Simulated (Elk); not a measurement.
# Bands of VSnRh$_{2}$

```yaml
crystal:
  lattice:
    - [-2.05218, 2.05218, 3.69775]
    - [2.05218, -2.05218, 3.69775]
    - [2.05218, 2.05218, -3.69775]
  atoms:
    - { symbol: V, position: [0.50000, 0.50000, 0.00000] }
    - { symbol: Sn, position: [0.00000, 0.00000, 0.00000] }
    - { symbol: Rh, position: [0.75000, 0.25000, 0.50000] }
    - { symbol: Rh, position: [0.25000, 0.75000, 0.50000] }
```

Atoms are numbered in the order listed.

The conventional cell has a = 4.104 Å, b = 4.104 Å, c = 7.396 Å, α = 90.00°, β = 90.00°, γ = 90.00°. V (atom 1) is surrounded by 8 Rh at 2.76 Å and 4 Sn at 2.90 Å. Sn (atom 2) is surrounded by 8 Rh at 2.76 Å and 4 V at 2.90 Å. Rh (atom 3) has 4 V at 2.76 Å and 4 Sn at 2.76 Å and 4 Rh at 2.90 Å as nearest neighbours.

The cell is the one relaxed in the Materials Project (mp-669918), not relaxed further here; entries there can be hypothetical.

Runs of this kind can end on a higher state of the open shell or of the magnetic order, so this needn't be the ground state of the method.

No spin–orbit coupling, which matters for the heavy atoms here.

All numbers below come from Elk 11.2.3 with local patches, DFT, PBE, all-electron APW+lo, Dirac cores, scalar-relativistic bands.

Numerical set-up: a Γ-centred 10×10×10 k mesh, Fermi–Dirac smearing of 0.0544 eV, R·Kmax = 8 on the mean sphere radius, lmax = 10, spin-polarised from start moments V1 up, ending with a cell moment of 1.29 μB; no run of a second program bears this one out, and levels, gaps and moments can depend on Elk's basis and start.

Points in fractions of the reciprocal vectors of this cell: Γ (0, 0, 0), X (0, 0, 0.5), P (0.25, 0.25, 0.25), N (0, 0.5, 0), M (0.5, 0.5, -0.5), S (0.327, 0.673, -0.327), S0 (-0.327, 0.327, 0.327). The path joins them by straight lines in the order Γ–X–P–N–Γ–M–S–S0–Γ; legs that retrace an earlier one aren't tabulated. Energies are in eV from the Fermi level.

Q: Metal or insulator at this level of theory?

A: No gap opens: metallic or semimetallic.

Q: Tabulate bands 31 to 37 of the spin-up channel, counted from the lowest band of the run, along the path.

A: 
| k (1/Å) | point | band 31 | band 32 | band 33 | band 34 | band 35 | band 36 | band 37 |
| --- | --- | --- | --- | --- | --- | --- | --- | --- |
| 0.00 | Γ | -0.47 | -0.18 | -0.12 | -0.12 | 0.17 | 0.24 | 1.34 |
| 0.18 |  | -0.60 | -0.58 | -0.56 | -0.20 | 0.17 | 0.42 | 2.04 |
| 0.36 |  | -1.13 | -1.07 | -0.96 | -0.24 | 0.12 | 0.52 | 2.49 |
| 0.54 |  | -1.39 | -1.37 | -1.18 | -0.27 | 0.02 | 0.53 | 2.25 |
| 0.72 |  | -1.65 | -1.45 | -1.25 | -0.35 | 0.03 | 0.50 | 1.62 |
| 0.90 |  | -1.71 | -1.39 | -1.29 | -0.50 | 0.25 | 0.46 | 0.62 |
| 1.08 | X | -1.71 | -1.30 | -1.29 | -0.58 | 0.13 | 0.40 | 0.45 |
| 1.22 |  | -1.50 | -1.39 | -1.31 | -0.44 | 0.05 | 0.38 | 0.52 |
| 1.37 |  | -1.90 | -1.33 | -0.93 | -0.26 | -0.17 | 0.34 | 0.70 |
| 1.51 | P | -2.02 | -1.34 | -0.50 | -0.50 | -0.18 | 0.31 | 0.81 |
| 1.66 |  | -1.91 | -1.51 | -0.51 | -0.29 | -0.13 | 0.36 | 0.78 |
| 1.81 |  | -1.76 | -1.65 | -0.52 | -0.11 | -0.02 | 0.39 | 0.81 |
| 1.97 |  | -1.86 | -1.69 | -0.54 | -0.20 | 0.03 | 0.52 | 0.91 |
| 2.12 |  | -2.12 | -1.70 | -0.54 | -0.39 | 0.01 | 0.73 | 1.03 |
| 2.27 | N | -2.29 | -1.70 | -0.54 | -0.47 | -0.01 | 0.86 | 1.08 |
| 2.45 |  | -2.15 | -1.57 | -0.48 | -0.43 | 0.05 | 0.82 | 1.25 |
| 2.62 |  | -1.63 | -1.28 | -0.44 | -0.34 | 0.15 | 0.71 | 1.82 |
| 2.80 |  | -1.02 | -1.02 | -0.48 | -0.24 | 0.19 | 0.58 | 2.19 |
| 2.97 |  | -0.65 | -0.47 | -0.44 | -0.19 | 0.18 | 0.40 | 1.71 |
| 3.15 | Γ | -0.47 | -0.18 | -0.12 | -0.12 | 0.17 | 0.24 | 1.34 |
| 3.32 |  | -0.28 | -0.28 | -0.24 | -0.23 | 0.18 | 0.24 | 0.86 |
| 3.49 |  | -0.67 | -0.67 | -0.36 | -0.31 | 0.23 | 0.24 | 0.41 |
| 3.66 |  | -0.96 | -0.96 | -0.72 | -0.54 | 0.24 | 0.37 | 0.58 |
| 3.83 |  | -0.77 | -0.77 | -0.71 | -0.68 | 0.24 | 0.31 | 0.77 |
| 4.00 | M | -0.73 | -0.70 | -0.55 | -0.55 | 0.24 | 0.27 | 0.83 |
| 4.13 |  | -0.94 | -0.77 | -0.77 | -0.44 | 0.30 | 0.48 | 0.81 |
| 4.26 |  | -1.24 | -1.21 | -0.98 | -0.38 | 0.27 | 0.79 | 1.02 |
| 4.39 |  | -1.59 | -1.57 | -1.30 | -0.36 | 0.11 | 0.88 | 1.00 |
| 4.53 | S | -1.69 | -1.57 | -1.54 | -0.35 | -0.07 | 1.02 | 1.05 |
| 4.72 |  | -2.00 | -1.72 | -1.00 | -0.38 | -0.11 | 0.93 | 1.07 |
| 4.92 |  | -2.25 | -1.70 | -0.59 | -0.46 | -0.03 | 0.87 | 1.08 |
| 5.11 |  | -2.25 | -1.70 | -0.59 | -0.46 | -0.03 | 0.87 | 1.08 |
| 5.30 |  | -2.00 | -1.72 | -1.00 | -0.38 | -0.11 | 0.93 | 1.07 |
| 5.50 | S0 | -1.69 | -1.57 | -1.54 | -0.35 | -0.07 | 1.02 | 1.05 |
| 5.67 |  | -2.08 | -1.53 | -1.53 | -0.34 | -0.14 | 0.96 | 1.34 |
| 5.83 |  | -1.93 | -1.57 | -1.50 | -0.33 | -0.03 | 0.88 | 1.75 |
| 6.00 |  | -1.54 | -1.42 | -1.36 | -0.29 | 0.09 | 0.78 | 2.13 |
| 6.17 |  | -1.17 | -0.97 | -0.96 | -0.24 | 0.15 | 0.64 | 2.44 |
| 6.33 |  | -0.63 | -0.59 | -0.44 | -0.20 | 0.17 | 0.43 | 1.93 |
| 6.50 | Γ | -0.47 | -0.18 | -0.12 | -0.12 | 0.17 | 0.24 | 1.34 |

The Elk run behind this (4 atoms in its input) took 36 min (wall time) on one thread (processor not recorded).
